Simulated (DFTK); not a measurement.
# BeSe under changes of volume

One of the cells (16.290 Å³/atom); the others are scaled copies at fixed shape and fractional positions:

```xyz
2
Lattice="0.0000 2.5350 2.5350 2.5350 0.0000 2.5350 2.5350 2.5350 0.0000" Properties=species:S:1:pos:R:3 pbc="T T T"
Se    3.8025    3.8025    3.8025
Be    0.0000    0.0000    0.0000
```

| Property | Result |
| --- | --- |
| Program | DFTK 0.8.2 |
| Functional | PBEsol |
| Potentials or basis | dojo.nc.sr.pbesol.v0_4_1.standard.upf (PBEsol) |
| Cutoff | 1197 eV |
| k mesh | 9 × 9 × 9 |
| Occupations | fermi-dirac, width 0.05 eV |
| Spin | no spin polarisation |

| volume (Å³/atom) | energy over the lowest point (meV/atom) | pressure (GPa) | gap on the mesh (eV) |
| --- | --- | --- | --- |
| 15.313 | 42.27 | 9.4 | 2.33 |
| 15.639 | 25.61 | 7.0 | 2.38 |
| 15.965 | 13.45 | 4.9 | 2.43 |
| 16.290 | ? | ? | ? |
| 16.616 | 0.99 | 1.3 | 2.52 |
| 16.942 | 0.00 | -0.3 | 2.56 |
| 17.268 | 2.08 | -1.7 | 2.60 |

Problem. What does the run at 16.290 Å³/atom give?

Solution. Energy over the lowest point 5.36 meV/atom; pressure 3.0 GPa; gap on the mesh 2.48 eV.

Worked out: A Birch-Murnaghan fit of order 3 (a polynomial in V^(-2/3)) to the other rows has its minimum at 16.88 Å³/atom with B0 = V·E''(V) = 80 GPa and B' = 3.8. It gives 5.38 meV/atom at 16.290 Å³/atom, against the run's 5.36, and -dE/dV = 3.0 GPa, against 3.0. A straight line through the other rows of the gap, of slope 2.25 eV per unit of ln V, gives 2.47 eV, against the run's 2.48.

Energies are extrapolated to zero smearing.

Caveats: an odd mesh through Γ misses points on the zone boundary, where band edges often lie. Spin-orbit coupling on Se is left out.

Time and hardware: 7 timed runs behind this (PBEsol single point; inputs of 2 atoms) took 80 to 99 s of wall time each (median 93 s), on one thread of Intel Xeon at 2.7 GHz. Launch command: `julia --threads=1 run.jl`. The hosts were shared with other jobs, which can slow a run.
